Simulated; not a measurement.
The system is NiO2.

```
Ni O
1.0
     2.43770   -1.40705    0.00000
     2.43770    1.40705    0.00000
    -1.60732    0.00000    4.52531
Ni O
1 2
Direct
  0.00000 0.00000 0.00000
  0.26200 0.26200 0.76900
  0.73800 0.73800 0.23100
```

Base run:

```yaml
Program: an electronic-structure code
Functional: PBEsol
Potentials_or_basis: built-in PAW
Cutoff: "420 eV (not typed: the program's choice for these potentials)"
k_mesh: 11 × 11 × 6
Occupations: fermi-dirac, width 0.05 eV
Spin: collinear spin, ferromagnetic start
Starting_moments: "[1.0, 0.0, 0.0] μB"
```

Its results: band gap on the k mesh 0.67 eV, indirect (least direct gap 0.82 eV); pressure -17.4 GPa; net moment 0.00 μB per cell; largest force 2.117 eV/Å.

Task: The run is repeated on the same cell with these changes: functional from PBEsol to LDA. What comes out?

Result: Band gap on the k mesh 0.60 eV, indirect (least direct gap 0.76 eV); pressure -23.9 GPa; net moment 0.00 μB per cell; largest force 2.441 eV/Å.

LDA binds more tightly than PBEsol, so the same cell stands under less pressure.

Caveats: the PAW data sets come from PBE, with cores solved anew for the run's functional, which leaves a small shift of forces and pressure; forces of over 1 eV/Å show positions far from the minimum, so gaps and moduli don't describe the material at rest; the starting moments weren't kept.

Wall time of the runs with 3 atoms in the input: LDA band structure, 22 s; PBEsol band structure, 28 s. They ran on one thread of Intel Xeon at 2.3 GHz. Launch command: `dft run input.yaml --threads 1 --pin off --max-ram 3584MiB --backend cpu --events-out ev --progress --plain --runs-dir out`. Each time covers all that its run computed. The hosts were shared with other jobs. The program was a development build.
